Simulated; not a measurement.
Input file:

```yaml
crystal:
  lattice:
    - [2.6728587958, 0.0, 0.0]
    - [0.0, 2.6728587958, 0.0]
    - [0.0, 0.0, 24.6699897391]
  atoms:
    - { symbol: Rh, position: [0.5, 0.5, 0.3445481774] }
    - { symbol: Rh, position: [0.0, 0.0, 0.4211593394] }
    - { symbol: Rh, position: [0.5, 0.5, 0.4979727067] }
    - { symbol: Rh, position: [0.0, 0.0, 0.5715952313] }
    - { symbol: "N", position: [0.0, 0.0, 0.6583403019] }
basis:
  ecutwfc: 420
kpoints:
  mp_grid: { grid: [11, 11, 1] }
hamiltonian:
  xc: pbesol
scf:
  occupations: { method: gaussian, width: 0.1 }
output:
  forces: true
  eigenvalues: true
relax:
  adjacent_minimum: "off"
  f_tol: 0.02
  max_steps: 25
  constraints: [{ sites: [0, 1, 2, 3] }, { site: 4, fix: xy }]
efield:
  axis: 3
  dipole_correction: true
  ramp_width: 0.04
```

Launched with
```bash
dft run input.yaml --threads 2 --pin off --max-ram 5120MiB --backend cpu --events-out ev --progress --plain --runs-dir out
```

Level of theory: DFT PBEsol, scalar-relativistic, plane waves, PAW.

Abridged output:

```
Pseudopotentials: kind: paw
Pseudopotential: Rh, paw, valence charge 17, recommended cutoff 420 eV (normal)
Pseudopotential: N, paw, valence charge 5, recommended cutoff 420 eV (normal)
Functional definition: PBEsol
Crystal: 5 atoms, lattice volume = 176.247 Å³
Basis set: ecut = 420 eV, 3439 PW (Γ), exchange–correlation on 36×36×360 points (8 copies of the dense FFT grid, shifted against one another)
Bands: 44, of which v1, the nominal top of the filled ones, is band 37 counted from 1 (36 counted from 0)
Symmetry: 8 space group operations
Space group: P4mm (ITA 99), of the structure as read, at distance tolerance 5.6e-5 Å
k-points: 21 of 121
Initial density: superposition of atomic densities (neutral atoms: chi_scale 0, normalization atom), corrected by the library's trained network
Initial wavefunctions: pseudopotential atomic-orbital guess
Functional: x = pbesol(κ = 0.804, μ = 0.12345679), c = pbesol(β = 0.046)
SCF iter   1: F=—  HF=-25727.529751 eV  |F-HF|=—  |Δ(HF+E_count)|=         —  Δρ=1.81e-2  dr2=6.57e0  ethr=1.77e-3  p=-0.094 e·Å  D=-9.64e-2 V/Å  ΔV_dip=2.38 eV  dr2_dipole=2.57e0  V_vac-E_F(+/−)=7.32/4.94 eV  ⟨swp⟩=8.6  Hψ=4344  notcnv=0
efield: sawtooth ramp at fractional position 0.9814 (placed from the atoms, in the widest stretch of the axis that holds none; the zero of the levels goes with the place), width 0.0400; the density the first Hamiltonian is built on has a dipole p = -0.094 e·Å; the dipole correction subtracts the counter field D = -9.64e-2 V/Å, which shifts the + side's vacuum level by +2.38 eV against the − side's; the planar-averaged density in the ramp window peaks in size at 1.8e-5 e/Å³
SCF iter   2: F=—  HF=-25727.451644 eV  |F-HF|=—  |Δ(HF+E_count)|=   7.81e-2  Δρ=6.45e-3  dr2=4.94e-2  ethr=1.77e-3  p=-0.098 e·Å  D=-1.00e-1 V/Å  ΔV_dip=2.48 eV  dr2_dipole=1.11e-3  V_vac-E_F(+/−)=7.62/5.15 eV  ⟨swp⟩=2.0  Hψ=1203  notcnv=0  defer=26
SCF iter   3: F=—  HF=-25727.457542 eV  |F-HF|=—  |Δ(HF+E_count)|=   5.90e-3  Δρ=3.63e-3  dr2=1.66e-2  ethr=6.76e-5  p=-0.100 e·Å  D=-1.02e-1 V/Å  ΔV_dip=2.52 eV  dr2_dipole=4.10e-5  V_vac-E_F(+/−)=7.65/5.12 eV  ⟨swp⟩=3.1  Hψ=2041  notcnv=0  defer=26
SCF iter   4: F=—  HF=-25727.453217 eV  |F-HF|=—  |Δ(HF+E_count)|=   4.32e-3  Δρ=5.74e-4  dr2=2.02e-3  ethr=2.28e-5  p=-0.098 e·Å  D=-1.01e-1 V/Å  ΔV_dip=2.49 eV  dr2_dipole=3.80e-4  V_vac-E_F(+/−)=7.65/5.15 eV  ⟨swp⟩=2.3  Hψ=1524  notcnv=0  defer=26
SCF iter   5: F=—  HF=-25727.453363 eV  |F-HF|=—  |Δ(HF+E_count)|=   1.46e-4  Δρ=1.83e-4  dr2=8.83e-5  ethr=2.77e-6  p=-0.098 e·Å  D=-1.01e-1 V/Å  ΔV_dip=2.49 eV  dr2_dipole=1.35e-5  V_vac-E_F(+/−)=7.65/5.17 eV  ⟨swp⟩=2.3  Hψ=1404  notcnv=0  defer=23
SCF iter   6: F=—  HF=-25727.453504 eV  |F-HF|=—  |Δ(HF+E_count)|=   1.41e-4  Δρ=8.29e-5  dr2=1.30e-5  ethr=1.37e-8  p=-0.098 e·Å  D=-1.01e-1 V/Å  ΔV_dip=2.49 eV  dr2_dipole=9.66e-9  V_vac-E_F(+/−)=7.66/5.17 eV  ⟨swp⟩=13.2  Hψ=4980  notcnv=0
SCF iter   7: F=-25727.453508 eV  HF=-25727.453505 eV  |F-HF|=3.29e-6  |Δ(HF+E_count)|=   3.67e-7  Δρ=3.05e-5  dr2=3.02e-6  ethr=1.37e-8  p=-0.098 e·Å  D=-1.01e-1 V/Å  ΔV_dip=2.48 eV  dr2_dipole=3.90e-8  V_vac-E_F(+/−)=7.66/5.18 eV  ⟨swp⟩=7.0  Hψ=3920  notcnv=0
SCF iter   8: F=-25727.453510 eV  HF=-25727.453508 eV  |F-HF|=2.12e-6  |Δ(HF+E_count)|=   2.74e-6  Δρ=1.78e-5  dr2=8.25e-7  ethr=4.14e-9  p=-0.098 e·Å  D=-1.01e-1 V/Å  ΔV_dip=2.48 eV  dr2_dipole=1.18e-8  V_vac-E_F(+/−)=7.66/5.18 eV  ⟨swp⟩=4.7  Hψ=3710  notcnv=0
SCF 1 converged in 8 iterations: F = -25727.453510 eV  dr2 = 8.25e-7
relax step   1: F+E_penalty+E_count = -25727.45350968 eV  Δ(F+E_penalty+E_count) = +0.000e0 eV  max|allowed force component| = 4.006e0 eV/Å  Δτ_max = 0.0000 Å  (8 SCF iters, dr2 threshold 1.00e-5 eV, accepted)
Initial density: handed on by an earlier stage of this run
Initial wavefunctions: those handed on with the density
SCF iter   1: F=—  HF=-25728.369908 eV  |F-HF|=—  |Δ(HF+E_count)|=         —  Δρ=2.05e-2  dr2=1.00e0  ethr=1.38e-3  p=-0.098 e·Å  D=-1.01e-1 V/Å  ΔV_dip=2.48 eV  dr2_dipole=3.11e-2  V_vac-E_F(+/−)=7.64/5.15 eV  ⟨swp⟩=1.4  Hψ=3102  notcnv=0  defer=21
efield: sawtooth ramp at fractional position 0.9814 (handed on by an earlier solve), width 0.0400; the density the first Hamiltonian is built on has a dipole p = -0.098 e·Å; the dipole correction subtracts the counter field D = -1.01e-1 V/Å, which shifts the + side's vacuum level by +2.48 eV against the − side's; the planar-averaged density in the ramp window peaks in size at 1.5e-6 e/Å³
SCF iter   2: F=—  HF=-25728.308781 eV  |F-HF|=—  |Δ(HF+E_count)|=   6.11e-2  Δρ=7.75e-3  dr2=1.94e-1  ethr=1.37e-3  p=-0.094 e·Å  D=-9.66e-2 V/Å  ΔV_dip=2.38 eV  dr2_dipole=5.31e-2  V_vac-E_F(+/−)=7.54/5.16 eV  ⟨swp⟩=2.0  Hψ=1448  notcnv=0  defer=21
SCF iter   3: F=—  HF=-25728.299590 eV  |F-HF|=—  |Δ(HF+E_count)|=   9.19e-3  Δρ=3.26e-3  dr2=4.72e-2  ethr=2.66e-4  p=-0.091 e·Å  D=-9.37e-2 V/Å  ΔV_dip=2.31 eV  dr2_dipole=3.03e-3  V_vac-E_F(+/−)=7.47/5.16 eV  ⟨swp⟩=2.0  Hψ=1460  notcnv=0  defer=22
SCF iter   4: F=—  HF=-25728.298037 eV  |F-HF|=—  |Δ(HF+E_count)|=   1.55e-3  Δρ=1.67e-3  dr2=1.18e-2  ethr=6.46e-5  p=-0.090 e·Å  D=-9.21e-2 V/Å  ΔV_dip=2.27 eV  dr2_dipole=2.28e-3  V_vac-E_F(+/−)=7.43/5.16 eV  ⟨swp⟩=2.0  Hψ=1129  notcnv=0  defer=22
SCF iter   5: F=—  HF=-25728.297586 eV  |F-HF|=—  |Δ(HF+E_count)|=   4.51e-4  Δρ=6.45e-4  dr2=2.94e-3  ethr=1.61e-5  p=-0.089 e·Å  D=-9.17e-2 V/Å  ΔV_dip=2.26 eV  dr2_dipole=6.81e-4  V_vac-E_F(+/−)=7.42/5.16 eV  ⟨swp⟩=1.8  Hψ=1083  notcnv=0  defer=22
SCF iter   6: F=—  HF=-25728.297594 eV  |F-HF|=—  |Δ(HF+E_count)|=   8.12e-6  Δρ=1.72e-4  dr2=3.79e-4  ethr=4.02e-6  p=-0.089 e·Å  D=-9.13e-2 V/Å  ΔV_dip=2.25 eV  dr2_dipole=1.13e-4  V_vac-E_F(+/−)=7.41/5.16 eV  ⟨swp⟩=1.6  Hψ=1059  notcnv=0  defer=22
SCF iter   7: F=-25728.297584 eV  HF=-25728.297604 eV  |F-HF|=2.01e-5  |Δ(HF+E_count)|=   9.79e-6  Δρ=5.58e-5  dr2=2.20e-5  ethr=1.37e-7  p=-0.089 e·Å  D=-9.12e-2 V/Å  ΔV_dip=2.25 eV  dr2_dipole=6.02e-6  V_vac-E_F(+/−)=7.41/5.16 eV  ⟨swp⟩=11.1  Hψ=4849  notcnv=0
SCF 2 converged in 7 iterations: F = -25728.297584 eV  dr2 = 2.20e-5
relax step   2: F+E_penalty+E_count = -25728.29758353 eV  Δ(F+E_penalty+E_count) = -8.441e-1 eV  max|allowed force component| = 4.515e0 eV/Å  Δτ_max = 0.1950 Å  (7 SCF iters, dr2 threshold 1.00e-4 eV, accepted)
SCF iter   1: F=—  HF=-25729.180108 eV  |F-HF|=—  |Δ(HF+E_count)|=         —  Δρ=2.23e-2  dr2=1.92e0  ethr=2.77e-3  p=-0.089 e·Å  D=-9.12e-2 V/Å  ΔV_dip=2.25 eV  dr2_dipole=3.61e-1  V_vac-E_F(+/−)=7.32/5.07 eV  ⟨swp⟩=1.1  Hψ=3273  notcnv=0  defer=24
efield: sawtooth ramp at fractional position 0.9814 (handed on by an earlier solve), width 0.0400; the density the first Hamiltonian is built on has a dipole p = -0.089 e·Å; the dipole correction subtracts the counter field D = -9.12e-2 V/Å, which shifts the + side's vacuum level by +2.25 eV against the − side's; the planar-averaged density in the ramp window peaks in size at 3.3e-6 e/Å³
SCF iter   2: F=—  HF=-25729.095111 eV  |F-HF|=—  |Δ(HF+E_count)|=   8.50e-2  Δρ=8.45e-3  dr2=2.03e-1  ethr=2.62e-3  p=-0.070 e·Å  D=-7.20e-2 V/Å  ΔV_dip=1.78 eV  dr2_dipole=3.97e-2  V_vac-E_F(+/−)=6.97/5.19 eV  ⟨swp⟩=2.1  Hψ=1401  notcnv=0  defer=24
SCF iter   3: F=—  HF=-25729.093393 eV  |F-HF|=—  |Δ(HF+E_count)|=   1.72e-3  Δρ=5.12e-3  dr2=6.02e-2  ethr=2.78e-4  p=-0.069 e·Å  D=-7.05e-2 V/Å  ΔV_dip=1.74 eV  dr2_dipole=3.90e-3  V_vac-E_F(+/−)=6.89/5.15 eV  ⟨swp⟩=2.1  Hψ=1626  notcnv=0  defer=21
SCF iter   4: F=—  HF=-25729.083040 eV  |F-HF|=—  |Δ(HF+E_count)|=   1.04e-2  Δρ=1.09e-3  dr2=2.94e-3  ethr=8.25e-5  p=-0.067 e·Å  D=-6.90e-2 V/Å  ΔV_dip=1.70 eV  dr2_dipole=3.14e-5  V_vac-E_F(+/−)=6.87/5.17 eV  ⟨swp⟩=3.1  Hψ=1857  notcnv=0  defer=21
SCF iter   5: F=—  HF=-25729.082582 eV  |F-HF|=—  |Δ(HF+E_count)|=   4.59e-4  Δρ=4.07e-4  dr2=4.08e-4  ethr=4.03e-6  p=-0.067 e·Å  D=-6.86e-2 V/Å  ΔV_dip=1.69 eV  dr2_dipole=8.04e-6  V_vac-E_F(+/−)=6.86/5.16 eV  ⟨swp⟩=2.7  Hψ=1533  notcnv=0  defer=21
SCF iter   6: F=—  HF=-25729.082776 eV  |F-HF|=—  |Δ(HF+E_count)|=   1.94e-4  Δρ=2.00e-4  dr2=1.06e-4  ethr=5.59e-7  p=-0.066 e·Å  D=-6.74e-2 V/Å  ΔV_dip=1.66 eV  dr2_dipole=1.76e-6  V_vac-E_F(+/−)=6.82/5.16 eV  ⟨swp⟩=2.0  Hψ=1357  notcnv=0  defer=21
SCF iter   7: F=-25729.082758 eV  HF=-25729.082762 eV  |F-HF|=4.14e-6  |Δ(HF+E_count)|=   1.37e-5  Δρ=6.34e-5  dr2=1.28e-5  ethr=1.37e-7  p=-0.065 e·Å  D=-6.69e-2 V/Å  ΔV_dip=1.65 eV  dr2_dipole=5.18e-6  V_vac-E_F(+/−)=6.81/5.16 eV  ⟨swp⟩=10.2  Hψ=4619  notcnv=0
SCF 3 converged in 7 iterations: F = -25729.082758 eV  dr2 = 1.28e-5
relax step   3: F+E_penalty+E_count = -25729.08275794 eV  Δ(F+E_penalty+E_count) = -7.852e-1 eV  max|allowed force component| = 2.957e0 eV/Å  Δτ_max = 0.1950 Å  (7 SCF iters, dr2 threshold 1.00e-4 eV, accepted)
SCF iter   1: F=—  HF=-25729.202773 eV  |F-HF|=—  |Δ(HF+E_count)|=         —  Δρ=5.46e-3  dr2=1.93e-1  ethr=1.45e-3  p=-0.065 e·Å  D=-6.69e-2 V/Å  ΔV_dip=1.65 eV  dr2_dipole=6.21e-2  V_vac-E_F(+/−)=6.78/5.13 eV  ⟨swp⟩=2.4  Hψ=1804  notcnv=0  defer=24
efield: sawtooth ramp at fractional position 0.9814 (handed on by an earlier solve), width 0.0400; the density the first Hamiltonian is built on has a dipole p = -0.065 e·Å; the dipole correction subtracts the counter field D = -6.69e-2 V/Å, which shifts the + side's vacuum level by +1.65 eV against the − side's; the planar-averaged density in the ramp window peaks in size at 4.0e-6 e/Å³
SCF iter   2: F=—  HF=-25729.196494 eV  |F-HF|=—  |Δ(HF+E_count)|=   6.28e-3  Δρ=1.91e-3  dr2=7.20e-3  ethr=2.65e-4  p=-0.058 e·Å  D=-5.95e-2 V/Å  ΔV_dip=1.47 eV  dr2_dipole=5.97e-4  V_vac-E_F(+/−)=6.65/5.18 eV  ⟨swp⟩=2.0  Hψ=1201  notcnv=0  defer=21
SCF iter   3: F=—  HF=-25729.196516 eV  |F-HF|=—  |Δ(HF+E_count)|=   2.18e-5  Δρ=1.28e-3  dr2=3.24e-3  ethr=9.87e-6  p=-0.058 e·Å  D=-5.95e-2 V/Å  ΔV_dip=1.47 eV  dr2_dipole=3.97e-5  V_vac-E_F(+/−)=6.63/5.16 eV  ⟨swp⟩=3.1  Hψ=1881  notcnv=0  defer=21
SCF iter   4: F=—  HF=-25729.195750 eV  |F-HF|=—  |Δ(HF+E_count)|=   7.66e-4  Δρ=2.76e-4  dr2=2.15e-4  ethr=4.44e-6  p=-0.057 e·Å  D=-5.90e-2 V/Å  ΔV_dip=1.46 eV  dr2_dipole=5.15e-7  V_vac-E_F(+/−)=6.62/5.17 eV  ⟨swp⟩=2.2  Hψ=1601  notcnv=0  defer=21
SCF iter   5: F=—  HF=-25729.195743 eV  |F-HF|=—  |Δ(HF+E_count)|=   6.97e-6  Δρ=1.03e-4  dr2=3.35e-5  ethr=1.37e-7  p=-0.057 e·Å  D=-5.87e-2 V/Å  ΔV_dip=1.45 eV  dr2_dipole=8.06e-7  V_vac-E_F(+/−)=6.62/5.17 eV  ⟨swp⟩=10.0  Hψ=5219  notcnv=0
SCF iter   6: F=-25729.195755 eV  HF=-25729.195765 eV  |F-HF|=9.32e-6  |Δ(HF+E_count)|=   2.18e-5  Δρ=5.33e-5  dr2=1.22e-5  ethr=4.59e-8  p=-0.057 e·Å  D=-5.83e-2 V/Å  ΔV_dip=1.44 eV  dr2_dipole=6.99e-7  V_vac-E_F(+/−)=6.60/5.17 eV  ⟨swp⟩=8.4  Hψ=3925  notcnv=0
SCF 4 converged in 6 iterations: F = -25729.195755 eV  dr2 = 1.22e-5
relax step   4: F+E_penalty+E_count = -25729.19575533 eV  Δ(F+E_penalty+E_count) = -1.130e-1 eV  max|allowed force component| = 1.904e0 eV/Å  Δτ_max = 0.0459 Å  (6 SCF iters, dr2 threshold 1.00e-4 eV, accepted)
SCF iter   1: F=—  HF=-25729.265683 eV  |F-HF|=—  |Δ(HF+E_count)|=         —  Δρ=6.80e-3  dr2=3.42e-1  ethr=4.85e-4  p=-0.057 e·Å  D=-5.83e-2 V/Å  ΔV_dip=1.44 eV  dr2_dipole=1.13e-1  V_vac-E_F(+/−)=6.57/5.13 eV  ⟨swp⟩=1.0  Hψ=2917  notcnv=0  defer=21
efield: sawtooth ramp at fractional position 0.9814 (handed on by an earlier solve), width 0.0400; the density the first Hamiltonian is built on has a dipole p = -0.057 e·Å; the dipole correction subtracts the counter field D = -5.83e-2 V/Å, which shifts the + side's vacuum level by +1.44 eV against the − side's; the planar-averaged density in the ramp window peaks in size at 4.1e-6 e/Å³
SCF iter   2: F=—  HF=-25729.252806 eV  |F-HF|=—  |Δ(HF+E_count)|=   1.29e-2  Δρ=2.26e-3  dr2=1.30e-2  ethr=4.68e-4  p=-0.045 e·Å  D=-4.57e-2 V/Å  ΔV_dip=1.13 eV  dr2_dipole=1.17e-4  V_vac-E_F(+/−)=6.32/5.19 eV  ⟨swp⟩=2.0  Hψ=1394  notcnv=0  defer=21
SCF iter   3: F=—  HF=-25729.253395 eV  |F-HF|=—  |Δ(HF+E_count)|=   5.89e-4  Δρ=1.51e-3  dr2=4.82e-3  ethr=1.78e-5  p=-0.046 e·Å  D=-4.68e-2 V/Å  ΔV_dip=1.16 eV  dr2_dipole=1.01e-5  V_vac-E_F(+/−)=6.32/5.17 eV  ⟨swp⟩=2.4  Hψ=1576  notcnv=0  defer=21
SCF iter   4: F=—  HF=-25729.252248 eV  |F-HF|=—  |Δ(HF+E_count)|=   1.15e-3  Δρ=4.48e-4  dr2=2.34e-4  ethr=6.61e-6  p=-0.045 e·Å  D=-4.65e-2 V/Å  ΔV_dip=1.15 eV  dr2_dipole=1.75e-7  V_vac-E_F(+/−)=6.32/5.17 eV  ⟨swp⟩=2.9  Hψ=1521  notcnv=0  defer=21
SCF iter   5: F=—  HF=-25729.252233 eV  |F-HF|=—  |Δ(HF+E_count)|=   1.43e-5  Δρ=1.31e-4  dr2=4.73e-5  ethr=1.37e-7  p=-0.045 e·Å  D=-4.62e-2 V/Å  ΔV_dip=1.14 eV  dr2_dipole=6.66e-6  V_vac-E_F(+/−)=6.31/5.17 eV  ⟨swp⟩=10.8  Hψ=5294  notcnv=0
SCF iter   6: F=-25729.252229 eV  HF=-25729.252235 eV  |F-HF|=5.43e-6  |Δ(HF+E_count)|=   1.18e-6  Δρ=6.69e-5  dr2=1.10e-5  ethr=6.48e-8  p=-0.045 e·Å  D=-4.59e-2 V/Å  ΔV_dip=1.13 eV  dr2_dipole=2.97e-8  V_vac-E_F(+/−)=6.30/5.17 eV  ⟨swp⟩=8.0  Hψ=3960  notcnv=0
SCF 5 converged in 6 iterations: F = -25729.252229 eV  dr2 = 1.10e-5
relax step   5: F+E_penalty+E_count = -25729.25222917 eV  Δ(F+E_penalty+E_count) = -5.647e-2 eV  max|allowed force component| = 1.601e-1 eV/Å  Δτ_max = 0.0600 Å  (6 SCF iters, dr2 threshold 1.00e-4 eV, accepted)
SCF iter   1: F=—  HF=-25729.252748 eV  |F-HF|=—  |Δ(HF+E_count)|=         —  Δρ=4.29e-4  dr2=2.22e-3  ethr=1.90e-5  p=-0.045 e·Å  D=-4.59e-2 V/Å  ΔV_dip=1.13 eV  dr2_dipole=7.65e-4  V_vac-E_F(+/−)=6.31/5.17 eV  ⟨swp⟩=1.5  Hψ=1279  notcnv=0
efield: sawtooth ramp at fractional position 0.9814 (handed on by an earlier solve), width 0.0400; the density the first Hamiltonian is built on has a dipole p = -0.045 e·Å; the dipole correction subtracts the counter field D = -4.59e-2 V/Å, which shifts the + side's vacuum level by +1.13 eV against the − side's; the planar-averaged density in the ramp window peaks in size at 5.1e-6 e/Å³
SCF iter   2: F=—  HF=-25729.252687 eV  |F-HF|=—  |Δ(HF+E_count)|=   6.08e-5  Δρ=1.45e-4  dr2=3.88e-5  ethr=3.04e-6  p=-0.045 e·Å  D=-4.65e-2 V/Å  ΔV_dip=1.15 eV  dr2_dipole=3.08e-6  V_vac-E_F(+/−)=6.32/5.17 eV  ⟨swp⟩=1.4  Hψ=1109  notcnv=0
SCF iter   3: F=—  HF=-25729.252561 eV  |F-HF|=—  |Δ(HF+E_count)|=   1.27e-4  Δρ=1.06e-4  dr2=4.50e-5  ethr=2.20e-9  p=-0.045 e·Å  D=-4.64e-2 V/Å  ΔV_dip=1.15 eV  dr2_dipole=1.92e-6  V_vac-E_F(+/−)=6.32/5.17 eV  ⟨swp⟩=12.4  Hψ=5558  notcnv=0
SCF iter   4: F=—  HF=-25729.252553 eV  |F-HF|=—  |Δ(HF+E_count)|=   7.55e-6  Δρ=3.15e-5  dr2=2.19e-6  ethr=5.31e-8  p=-0.045 e·Å  D=-4.64e-2 V/Å  ΔV_dip=1.15 eV  dr2_dipole=1.78e-7  V_vac-E_F(+/−)=6.32/5.17 eV  ⟨swp⟩=2.3  Hψ=1358  notcnv=0
SCF iter   5: F=-25729.252553 eV  HF=-25729.252553 eV  |F-HF|=3.53e-7  |Δ(HF+E_count)|=   9.79e-8  Δρ=6.15e-6  dr2=1.05e-7  ethr=2.20e-9  p=-0.045 e·Å  D=-4.65e-2 V/Å  ΔV_dip=1.15 eV  dr2_dipole=8.70e-10  V_vac-E_F(+/−)=6.32/5.17 eV  ⟨swp⟩=8.0  Hψ=3931  notcnv=0
SCF 6 converged in 5 iterations: F = -25729.252553 eV  dr2 = 1.05e-7
relax step   6: F+E_penalty+E_count = -25729.25255350 eV  Δ(F+E_penalty+E_count) = -3.243e-4 eV  max|allowed force component| = 5.479e-3 eV/Å  Δτ_max = 0.0038 Å  (5 SCF iters, dr2 threshold 1.60e-6 eV, accepted)
SCF iter   1: F=—  HF=-25729.252703 eV  |F-HF|=—  |Δ(HF+E_count)|=         —  Δρ=6.21e-6  dr2=1.06e-7  ethr=1.42e-10  p=-0.045 e·Å  D=-4.65e-2 V/Å  ΔV_dip=1.15 eV  dr2_dipole=5.21e-11  V_vac-E_F(+/−)=6.32/5.17 eV  ⟨swp⟩=1.0  Hψ=2353  notcnv=0
efield: sawtooth ramp at fractional position 0.9814 (handed on by an earlier solve), width 0.0400; the density the first Hamiltonian is built on has a dipole p = -0.045 e·Å; the dipole correction subtracts the counter field D = -4.65e-2 V/Å, which shifts the + side's vacuum level by +1.15 eV against the − side's; the planar-averaged density in the ramp window peaks in size at 4.8e-6 e/Å³
SCF iter   2: F=—  HF=-25729.252554 eV  |F-HF|=—  |Δ(HF+E_count)|=   1.49e-4  Δρ=3.18e-6  dr2=7.37e-8  ethr=1.37e-10  p=-0.045 e·Å  D=-4.65e-2 V/Å  ΔV_dip=1.15 eV  dr2_dipole=2.02e-8  V_vac-E_F(+/−)=6.32/5.17 eV  ⟨swp⟩=4.6  Hψ=4154  notcnv=0
SCF iter   3: F=-25729.252554 eV  HF=-25729.252554 eV  |F-HF|=2.07e-8  |Δ(HF+E_count)|=   3.55e-8  Δρ=2.15e-6  dr2=1.05e-8  ethr=1.01e-10  p=-0.045 e·Å  D=-4.65e-2 V/Å  ΔV_dip=1.15 eV  dr2_dipole=8.38e-11  V_vac-E_F(+/−)=6.32/5.17 eV  ⟨swp⟩=4.0  Hψ=3700  notcnv=0
SCF 7 converged in 3 iterations: F = -25729.252554 eV  dr2 = 1.05e-8
relax step   7: F+E_penalty+E_count = -25729.25255356 eV  Δ(F+E_penalty+E_count) = -5.879e-8 eV  max|allowed force component| = 5.151e-3 eV/Å  Δτ_max = 0.0000 Å  (3 SCF iters, accepted)
SCF converged after 3 iterations
Free energy (F): -25729.252554 eV
Harris-Foulkes:  -25729.252554 eV  (|F-HF|=2.07e-8)
Internal energy: -25729.220440 eV  (E = F + TS)
E sigma→0 (E₀):  -25729.236497 eV
Entropy (-TS):   -0.032114 eV (-6.423 meV/atom)
Fermi energy:    3.641368 eV
Dipole field:    D = -0.046495 V/Å  (p = -0.045286 e·Å, saw-weighted, corrected)
Work function:   Φ+ = 6.3186 eV   Φ− = 5.1715 eV
Levels:          The Fermi level and band energies are counted from a zero that moves with the ramp; work functions are not
--- Per-component energies (eV) ---
  E_band       = -1650.035753
  E_kinetic    = 2418.272648
  E_local      = -132138.964161  (includes V_loc(G=0)·N_el)
  E_nonlocal   = 1475.177704
  E_hartree    = 64443.534040
  E_xc         = -938.260013
  E_vxc        = -1182.794066  (∫ρ·V_xc dr)
  E_paw        = -14217.812086  (= ΣΔE_a)
  E_vpaw       = -1106.265710  (= ΣTr[D̂ρ^β])
  E_aug_tail   = 0.003275  (compensation charges beyond the density's cutoff)
  E_efield     = 0.001053  (sawtooth field / dipole correction)
  E_vefield    = -2.537159  (∫n·V_field dr)
  E_ewald      = 53227.694203
  E_core_change = 1.132898  (= ΣΔE_core)
  E_smearing   = -0.032114  (= −TS)
--- Forces (eV/Å), atoms counted from 1 ---
  atom   1  Rh     0.00000000     0.00000000     0.84751568
  atom   2  Rh     0.00000000     0.00000000    -0.91323432
  atom   3  Rh     0.00000000     0.00000000    -1.14219316
  atom   4  Rh     0.00000000     0.00000000     1.20275464
  atom   5  N      0.00000000     0.00000000     0.00515073
--- Band table (eV; the first three rows and the last of 21) ---
  k-point 0: bands = ["-76.2594", "-75.1897", "-75.1086", "-74.5955", "-45.1189", "-43.5859", "-43.5859", "-43.2729", "-42.9243", "-42.9157", "-42.9157", "-42.7724", "-42.7724", "-42.3868", "-42.3193", "-42.3193", "-11.7240", "-4.0446", "-3.4553", "-2.6145", "-2.5155", "-1.8435", "-1.6699", "-0.5900", "-0.5900", "-0.5823", "-0.5471", "0.2131", "1.1189", "1.1189", "2.1064", "2.3430", "2.4633", "2.5102", "2.5102", "3.0693", "3.7338", "3.9939", "3.9939", "4.0448", "4.2044", "5.3520", "5.3520", "5.8807"]
  k-point 1: bands = ["-76.2561", "-75.1848", "-75.1069", "-74.5925", "-45.1153", "-43.6250", "-43.5822", "-43.2616", "-42.9880", "-42.9101", "-42.8857", "-42.8081", "-42.7724", "-42.3848", "-42.3497", "-42.3173", "-11.6606", "-3.8441", "-3.3293", "-2.4544", "-2.3730", "-1.7071", "-1.5407", "-0.8327", "-0.5633", "-0.4827", "-0.4640", "0.3439", "0.9640", "1.1030", "1.8797", "2.2056", "2.2395", "2.4270", "2.6774", "3.1848", "3.3831", "3.4552", "4.0478", "4.1958", "4.3715", "5.1511", "5.3774", "6.7712"]
  k-point 2: bands = ["-76.2472", "-75.1713", "-75.1027", "-74.5844", "-45.1058", "-43.7239", "-43.5723", "-43.2399", "-43.0880", "-42.8968", "-42.8944", "-42.8772", "-42.7732", "-42.4344", "-42.3762", "-42.3119", "-11.4835", "-3.3513", "-3.0265", "-2.1805", "-1.9899", "-1.5003", "-1.2733", "-1.1169", "-0.4975", "-0.2578", "-0.0281", "0.6546", "0.7626", "1.0233", "1.3502", "1.8207", "2.0113", "2.2311", "2.6334", "2.8860", "3.2325", "3.4435", "3.8069", "4.1276", "4.2988", "5.4263", "5.6992", "8.0645"]
  k-point 20: bands = ["-76.1801", "-75.0730", "-75.0635", "-74.5185", "-45.0202", "-43.9597", "-43.9591", "-43.3203", "-43.3183", "-43.1101", "-43.0985", "-43.0240", "-42.9619", "-42.6667", "-42.6654", "-42.3611", "-10.0804", "-3.1068", "-3.0958", "-2.6389", "-2.6084", "-1.8228", "-1.5714", "-1.5635", "-1.1997", "-0.1215", "0.0617", "0.0865", "2.0451", "2.0609", "2.9275", "3.4628", "3.8010", "3.8921", "4.0633", "4.1174", "4.4920", "4.5234", "4.9639", "7.1004", "7.9166", "8.7629", "10.5339", "11.4221"]
--- Relaxed structure (7 steps of the walk, 7 accepted, 0 SCFs on fresh bases) ---
  F+E_penalty+E_count = -25729.25255356 eV   max|allowed force component| = 5.151e-3 eV/Å
  atoms:
    - { symbol: Rh, position: [0.5, 0.5, 0.3445481774] }
    - { symbol: Rh, position: [0.0, 0.0, 0.42115933] }
    - { symbol: Rh, position: [0.5, 0.5, 0.49797270] }
    - { symbol: Rh, position: [0.0, 0.0, 0.5715952313] }
    - { symbol: N, position: [0.0, 0.0, 0.63839444] }
```

The relaxation met its thresholds.

The run took 69 s on 2 threads of Arm Neoverse V1 (shared host), peak memory 0.45 GiB.

Spin polarisation was left out, and a magnetic state may lie lower.